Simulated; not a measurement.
Runs of the program on Pb. Symmetry: Fm-3m, No. 225, cubic system. Conventional cell: a = 4.950 Å, b = 4.950 Å, c = 4.950 Å, α = 90.00°, β = 90.00°, γ = 90.00°. Pb (site symmetry m-3m) has 12 Pb at 3.50 Å as nearest neighbours.

```tsv
task	level	potentials or basis	cell	k mesh	cutoff (eV)	atoms under strain	gap on the mesh (eV)	pressure (GPa)	V0 of scaled cells (Å³/atom)	relaxed volume (Å³/atom)	B0 (GPa)
equation of state	PBEsol+D4	built-in PAW	as given	9 × 9 × 9	420	-	-	-	29.14	-	54
equation of state	revPBE+D4	built-in PAW	as given	9 × 9 × 9	420	-	-	-	30.55	-	(b)
single point	PBE	built-in PAW	as given	16 × 16 × 16	420	-	none	2.3	-	-	-
equation of state	PBE	SPMS NC	as given	9 × 9 × 9	381	-	-	-	31.87	-	(a)
single point	PBE	built-in PAW	as given	9 × 9 × 9	350	-	none	2.3	-	-	-
elastic constants	LDA	built-in PAW	as given	8 × 8 × 8	420	relaxed	none	(c)	-	-	-
relaxation of cell and atoms	exchange-only PBE	built-in PAW	relaxed	9 × 9 × 9	420	-	-	0.0	-	39.94	-
relaxation of cell and atoms	r2SCAN	built-in PAW	relaxed	9 × 9 × 9	500	-	-	0.0	-	31.04	-
```

Alike in all rows: no spin polarisation; smearing fermi-dirac 0.05 eV.

**Question.** Estimate the missing entries.

**Answer.** (a) 40; (b) 45; (c) -1.8.

Caveats: the PAW data sets come from PBE, with cores solved anew for the run's functional, which leaves a small shift of forces and pressure (some runs); the plane-wave basis is chosen anew once the cell has moved, so the energies of steps on either side of that aren't comparable (some runs); the potentials were made for another functional, which shifts forces and pressure (some runs); the cutoff lies under the one recommended for these potentials (some runs); elastic constants of metals need much finer meshes, so these are rough (some runs); the volume moved by over 15 % (some runs); the volume moved by +32 % from the deposited cell, more than functionals usually miss (some runs).

A k mesh can miss the band edges, and the runs leave out spin-orbit coupling on Pb.

A gap of «none» marks a metal or a gap under the smearing width.

Timing: 8 timed runs behind this took 0.44 to 4 s of wall time each (median 3.1 s), on 2 threads of Arm Neoverse V2. Of these: PBE single point (2 runs), 0.44 to 1.5 s each; PBE equation of state, 2.4 s; LDA elastic-constant run, 2.8 s; r2SCAN cell relaxation, 3.4 s; revPBE+D4 equation of state, 3.6 s; PBEsol+D4 equation of state, 4 s. This isn't a like-for-like benchmark. The hosts were shared with other jobs. The program was a development build.
